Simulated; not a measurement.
Two inputs for Al2ZnS4

Cell: a Materials Project structure (computed, not necessarily an observed phase), atoms as given.

Space group Fd-3m:1 (No. 227); a = 10.0086 Å.

```csv
site,Wyckoff,site symmetry,x,y,z
Al,16c,.-3m,0.3750,0.3750,0.1250
Zn,8b,-43m,0.2500,0.2500,0.7500
S,32e,.3m,0.3844,0.6156,0.1156
```

One atom of each set is listed; the run and its k-mesh use a cell of 14 atoms with edges of 7.08, 7.08, 7.08 Å.

Reference run. All values are calculated (DFT, PBE, plane waves and PAW, scalar-relativistic, 420 eV cutoff, Γ-centred 5×5×5 k-points, Fermi–Dirac smearing 0.02 eV), not measured.

Question: The input is changed as follows: `basis.ecutwfc`: not typed → 33.1 Ry. What happens to V_zz (10²¹ V/m²) and η?

Answer: 

| site | V_zz reference | η reference | V_zz changed | η changed |
| --- | --- | --- | --- | --- |
| Al | -0.20 | 0.00 | -0.20 | 0.00 |
| S | 3.10 | 0.00 | 3.09 | 0.00 |

No V_zz moves by more than 0.01. Sites without a gradient aren't listed. SCF iterations: 7 and 7.

Of two timed runs behind this (inputs of 14 atoms), the shorter needed 6 s of wall time and the longer 6.5 s, on one thread of AMD EPYC 9R45 (Zen 5). The hosts were shared, and the program was a development build.
